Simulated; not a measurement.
# La₂NiO₄

**The experiment.** The Crystallography Open Database holds a cell as deposited of tetragonal La2NiO4 (space group I4/mmm), temperature not stated (2003): a, c = 3.884, 12.753 Å, 13.74 Å³/atom.

Computed with an electronic-structure code (plane waves, PAW, 420 eV cutoff): PBE, scalar-relativistic, collinear spin, 10×10×10 k-mesh, Gaussian smearing of 0.05 eV. The datasets are the program's generated set soft_2.

```xyz
7
Lattice="-1.9257 1.9257 6.3936 1.9257 -1.9257 6.3936 1.9257 1.9257 -6.3936" Properties=species:S:1:pos:R:3 pbc="T T T"
La    0.0000    0.0000    4.6447
La    0.0000    0.0000    8.1425
Ni    0.0000    0.0000    0.0000
O     0.0000    1.9257    0.0000
O     1.9257    0.0000    0.0000
O     0.0000    0.0000    2.3060
O     0.0000    0.0000   10.4812
```

The chain of runs began from a cell as deposited in COD, expanded in volume.

Magnetic state: ferromagnetic, site spin moments Ni 0.96; O 0.07 μB.

The cell above was scaled in volume, and shape and atoms were relaxed at each volume within its symmetry. Energies are counted from the cell above.

Cell and atoms are those of this level's equilibrium.

```json
{"V (Å³/atom)": "12.80", "ΔE (meV/atom)": "16.5", "P (GPa)": "8.7", "largest moment (μB)": "0.54"}
{"V (Å³/atom)": "13.01", "ΔE (meV/atom)": "7.2", "P (GPa)": "5.9", "largest moment (μB)": "0.58"}
{"V (Å³/atom)": "13.28", "ΔE (meV/atom)": "0.3", "P (GPa)": "2.4", "largest moment (μB)": "0.60"}
{"V (Å³/atom)": "13.55", "ΔE (meV/atom)": "0.0", "P (GPa)": "0.0", "largest moment (μB)": "0.96"}
{"V (Å³/atom)": "13.82", "ΔE (meV/atom)": "2.4", "P (GPa)": "-2.8", "largest moment (μB)": "0.98"}
{"V (Å³/atom)": "14.09", "ΔE (meV/atom)": "9.3", "P (GPa)": "-5.3", "largest moment (μB)": "0.98"}
{"V (Å³/atom)": "14.50", "ΔE (meV/atom)": "27.0", "P (GPa)": "-8.5", "largest moment (μB)": "0.99"}
{"V (Å³/atom)": "14.90", "ΔE (meV/atom)": "51.3", "P (GPa)": "-10.8", "largest moment (μB)": "1.21"}
```

Problem. Can a bulk modulus be trusted from these points?

Solution. No. The site moments jump between neighbouring points, so the points belong to different magnetic states and not to one curve.

The moment grows with the volume: wider spacing narrows the bands, and exchange then polarises them more fully.

**Against experiment.** PBE gives 3.851, 12.787 Å and 13.55 Å³/atom, −1.4 % in volume (−0.5 % in length) from the database's cell. The axes miss by −0.8 %, +0.3 %, so errors cancel in the volume. PBE more often overestimates volumes; a smaller cell is partly the thermal expansion and zero-point motion that the static lattice lacks.

No spin–orbit coupling, a notable omission for heavy elements. The run wasn't fully tested for a lower electronic state. Site moments are of spin, integrated over atomic spheres. Only parallel moments were tried, so the real magnetic order may be another. The run is a metal.

Cost: 8 of the runs behind this (inputs of 7 atoms) took 27 to 57 s of wall time each (median 41 s), on 4 threads of AMD EPYC 9R45 (Zen 5). Launch command: `dft run input.yaml --threads 4 --pin off --max-ram 8192MiB --backend cpu --events-out ev --progress --plain --runs-dir out`. The hosts were shared with other jobs. The program was a development build.
